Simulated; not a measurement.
# Field gradients of SnCl2 with a Cl vacancy from run to run

Cell of run 1: a supercell of SnCl2 (space group Pnma) built from an entry of the Crystallography Open Database (COD), with all atoms left at the host's positions.

```
Sn Cl
1.0
     7.79300    0.00000    0.00000
     0.00000    8.86000    0.00000
     0.00000    0.00000    9.20700
Sn Cl
8 15
Cartesian
  1.8002 1.1075 8.5257
  1.8002 5.5375 8.5257
  5.9928 3.3225 0.6813
  5.9928 7.7525 0.6813
  5.6967 1.1075 5.2848
  5.6967 5.5375 5.2848
  2.0963 3.3225 3.9222
  2.0963 7.7525 3.9222
  0.1714 1.1075 1.4271
  0.1714 5.5375 1.4271
  7.6216 3.3225 7.7799
  7.6216 7.7525 7.7799
  4.0679 1.1075 3.1764
  4.0679 5.5375 3.1764
  3.7251 3.3225 6.0306
  3.7251 7.7525 6.0306
  5.0187 5.5375 8.5165
  2.7743 3.3225 0.6905
  2.7743 7.7525 0.6905
  1.1222 1.1075 5.2940
  1.1222 5.5375 5.2940
  6.6708 3.3225 3.9130
  6.6708 7.7525 3.9130
```

Atom numbers follow the list; atoms alike are taken as one site, whose name carries the number of the first.

Relaxed positions (PBE, cell held):

```
CELL_PARAMETERS angstrom
7.79300 0.00000 0.00000
0.00000 8.86000 0.00000
0.00000 0.00000 9.20700
ATOMIC_POSITIONS crystal
Sn 0.17491 0.12500 0.91149
Sn 0.28372 0.62500 0.91762
Sn 0.76926 0.38986 0.10032
Sn 0.76926 0.86014 0.10032
Sn 0.74100 0.12500 0.57010
Sn 0.74991 0.62500 0.57385
Sn 0.28657 0.37502 0.42978
Sn 0.28657 0.87498 0.42978
Cl 0.99385 0.12500 0.15723
Cl 0.99523 0.62500 0.13805
Cl 0.93208 0.34250 0.84485
Cl 0.93208 0.90750 0.84485
Cl 0.52984 0.12500 0.34007
Cl 0.53565 0.62500 0.34275
Cl 0.49609 0.36992 0.65695
Cl 0.49609 0.88008 0.65695
Cl 0.63816 0.62500 0.92359
Cl 0.34911 0.37457 0.07042
Cl 0.34911 0.87543 0.07042
Cl 0.15025 0.12500 0.57515
Cl 0.15574 0.62500 0.58239
Cl 0.87076 0.37883 0.41904
Cl 0.87076 0.87117 0.41904
```

All runs are DFT with the program (plane waves and PAW, scalar-relativistic unless spin–orbit coupling is named, Γ-centred meshes, Fermi–Dirac smearing where given) in this cell, at cell charge +1.

Run 1: PBE, atoms at the host's positions; 420 eV, 3×2×2 k-points, smearing 0.01 eV.
Run 2: PBE, atoms relaxed; 420 eV, 3×2×2 k-points, smearing 0.01 eV.
Run 3: r2SCAN, at the relaxed atoms; 500 eV, 3×2×2 k-points, smearing 0.01 eV.

| run | Sn1 V_zz (η) | Sn2 V_zz (η) | Sn3 V_zz (η) | Cl10 V_zz (η) |
| --- | --- | --- | --- | --- |
| 1 | -7.52 (0.97) | -6.06 (0.92) | 13.48 (0.72) | 4.14 (0.73) |
| 2 | -6.14 (0.07) | 8.71 (0.02) | -6.52 (0.30) | -8.69 (0.20) |
| 3 | ? | ? | ? | ? |

V_zz in 10²¹ V/m²; 4 of the 17 sets of like atoms are followed.

Q: Estimate the row of run 3.

A: Sn1: -7.07 (0.07); Sn2: 9.13 (0.16); Sn3: -6.87 (0.25); Cl10: -8.61 (0.24). It lies nearest to run 2, from whose tensors on these sites it differs by 0.94 at most (largest principal value of the difference, on Sn1). Taken one at a time, the positions of the atoms (as given or relaxed) move the tensors on these sites by up to 13.44 (largest principal value of the change, on Sn2), the functional (r2SCAN with its higher cutoff) by 0.94 (Sn1). On some sites the largest principal value moves to another axis from run to run, and the sign of V_zz can flip with it.

The defect repeats with the cell of 23 atoms, so it feels its images: sites between two images don't show the values beside a lone defect, and zeros or small values of η there can come from the images' arrangement. Cl and Sn carry a gradient in the pure host already, so the values there aren't the defect's effect alone. A uniform background compensates the cell's charge. Without spin–orbit coupling (the program notes it for Sn) the gradients can shift by some per cent, and by up to a factor of two, as the program warns. With these PAW files V_zz is typically within 2 to 3 % of all-electron values, but misses above 10 % occur on Sn. In run 1 the atoms aren't at the calculated equilibrium (largest force 0.70 eV/Å).

Time and hardware: 3 timed runs behind this (inputs of 23 atoms) took 29 s to 1.9 min of wall time each, on one thread of AMD EPYC 9R45 (Zen 5). Launch command: `dft run input.yaml --threads 1 --pin off --max-ram 3072MiB --backend cpu --events-out ev --progress --plain --runs-dir out`. The machines were shared with other jobs. The program was a development build.
